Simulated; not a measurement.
## Stability checks on a candidate for AlGaN₂

It was relaxed at this level from a Materials Project cell.

Method: DFT PBE, scalar-relativistic, plane waves, PAW. Plane waves to 420 eV, an 8×8×6 mesh through Γ for the 4-atom cell and 0.02 eV Gaussian smearing; no spin polarisation.

```yaml
crystal:
  lattice:
    - [3.16830, 0.00000, 0.00000]
    - [0.00000, 3.16830, 0.00000]
    - [0.00000, 0.00000, 4.46303]
  atoms:
    - { symbol: Al, position: [0.50000, 0.50000, 0.50000] }
    - { symbol: Ga, position: [0.00000, 0.00000, 0.00000] }
    - { symbol: N, position: [0.50000, 0.00000, 0.73827] }
    - { symbol: N, position: [0.00000, 0.50000, 0.26173] }
```

Energies over the elements count from the elements' standard structures at the same level (N₂ as a molecule), with no fitted energy shifts.

Question: These tests were run: energy against the elements; phonons on a 2×2×2 q mesh; elastic tensor. What do they show?

Answer:

| test | result |
| --- | --- |
| energy against the elements | −0.890 eV/atom |
| phonons on a 2×2×2 q mesh | no imaginary mode on the mesh |
| elastic tensor | least eigenvalue 65 GPa |

It fails none of these tests. Competing phases weren't compared here.

The run for the phonons used an 8×8×6 k mesh. The run for the elastic tensor used an 8×8×6 k mesh.

Wall-clock times, where recorded: PBE single point (4 atoms), 1.1 s; PBE cell relaxation (2 runs, 4 atoms), 7.7 to 11 s each; PBE elastic-constant run (4 atoms), 2.6 min; PBE phonon run, 3.8 min. They ran on one thread of Intel Xeon 6975P-C (Granite Rapids). Each time covers all that its run computed. The hosts were shared with other jobs. The program was a development build.
